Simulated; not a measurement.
# BP: strain energy, fitted

BP, P6_3mc, a = 3.200 Å, c = 5.306 Å. This isn't the usual stable structure of the compound. The program: PBE, PAW, 420 eV, Γ-centred 12×12×6 mesh on 4 atoms, Gaussian smearing 0.02 eV; no spin polarisation. Series: biaxial strain in the a-b plane, c and atoms relaxed; x is the strain in per cent. y is the free energy over the unstrained cell, V0 = 11.761 Å³/atom.

```
x (%) y (meV/atom)
 -3.0         32.20
 -2.0         14.00
 -1.0          3.43
  0.0          0.00
  1.0          3.27
  2.0             ?
  3.0         28.15
```

Task: Fit y = c2 x² + c3 x³ to the other rows, turn c2 into a modulus, and predict the missing energy.

Result: Least squares on the rows shown. y = 3.3525 x² − 0.074954 x³. In eV per unit strain² c2 is 33.52; M is the biaxial modulus (E = M V0 ε²): 33.52 × 160.2 / (11.761) = 457 GPa. At x = 2.0 the fit asked for gives 12.81 meV/atom. The run gave 12.80 meV/atom, so the fit is 0.01 meV/atom too high, within twice the rms miss on the fitted rows (0.006 meV/atom).

Cost: 14 of the runs behind this (inputs of 4 atoms) took 5.4 to 48 s of wall time each (median 9.5 s), on one thread of Arm Neoverse V1. The hosts were shared with other jobs. The program was a development build.
